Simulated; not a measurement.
**Polymorphs of Ba₂S₃**

All numbers below come from DFT PBE, scalar-relativistic, plane waves, PAW. All cells share a 420 eV cutoff and Γ-centred k meshes spaced at most 0.3 Å⁻¹ (0.19 for metals, 2π included).

Temperature and zero-point effects are left out. Only the structures computed here compete, so a lower one can exist. The k mesh leaves about 4 meV/atom of noise in metals. No run is spin-polarised.

| # | started from | space group | atoms | V (Å³/atom) | ΔE (meV/atom) | gap on mesh (eV) |
| --- | --- | --- | --- | --- | --- | --- |
| 1 | database cell | I4_1md (No. 109) | 10 | 29.5 | 0 | 1.56 |
| 2 | tetradymite type, changed | R-3m (No. 166) | 5 | 28.7 | 199 | 0.00 |
| 3 | sites of a reported Ga3Ni2 cell | P-3m1 (No. 164) | 5 | 32.3 | 395 | 0.00 |
| 4 | corundum type | R-3c (No. 167) | 10 | 36.3 | 477 | 0.00 |

The lowest structure: Space group I4_1md (No. 109), tetragonal, a = 6.060 Å, c = 16.068 Å. Around Ba on Wyckoff site a (2 atoms of the primitive cell) lie 9 S at 3.11–3.36 Å; Ba on Wyckoff site a (2 atoms of the primitive cell) is coordinated by 5 S at 3.14–3.21 Å; around S on Wyckoff site b (4 atoms of the primitive cell) lie 1 S at 2.12 Å; around S on Wyckoff site a (2 atoms of the primitive cell) lie 6 Ba at 3.11–3.30 Å and 8 S at 3.95–4.00 Å. Its energy against the elements is -1.667 eV/atom. Formation energies are uncorrected and refer to the lowest elemental structures computed at the same level.

```cif
data_structure
_symmetry_space_group_name_H-M 'I4_1md'
_symmetry_Int_Tables_number 109
_cell_length_a 6.0603
_cell_length_b 6.0603
_cell_length_c 16.0681
_cell_angle_alpha 90.000
_cell_angle_beta 90.000
_cell_angle_gamma 90.000
_cell_volume 590.14
loop_
_atom_site_label
_atom_site_type_symbol
_atom_site_symmetry_multiplicity
_atom_site_Wyckoff_symbol
_atom_site_fract_x
_atom_site_fract_y
_atom_site_fract_z
_atom_site_occupancy
Ba1 Ba 4 a 0.00000 0.00000 0.20440 1
Ba2 Ba 4 a 0.00000 0.00000 0.79973 1
S1 S 8 b 0.32550 0.50000 0.89201 1
S2 S 4 a 0.00000 0.50000 0.24904 1
```

The second: Space group R-3m (No. 166), trigonal, a = 4.575 Å, c = 23.748 Å. Around Ba lie 9 S at 3.23–3.39 Å; S on Wyckoff site a (1 atom of the primitive cell) is coordinated by 6 Ba at 3.23 Å; around S on Wyckoff site c (2 atoms of the primitive cell) lie 3 S at 2.64 Å.

Cost: 8 of the runs behind this took 3.5 s to 5.2 min of wall time each (median 55 s), on 1 to 10 threads of various AMD EPYC, Arm Neoverse and Intel Xeon processors (where recorded). Launch command of the longest: `dft run input.yaml --threads 1 --pin off --max-ram 2560MiB --backend cpu --events-out ev --progress --plain --runs-dir out`. Some hosts were shared with other jobs. The program was a development build.
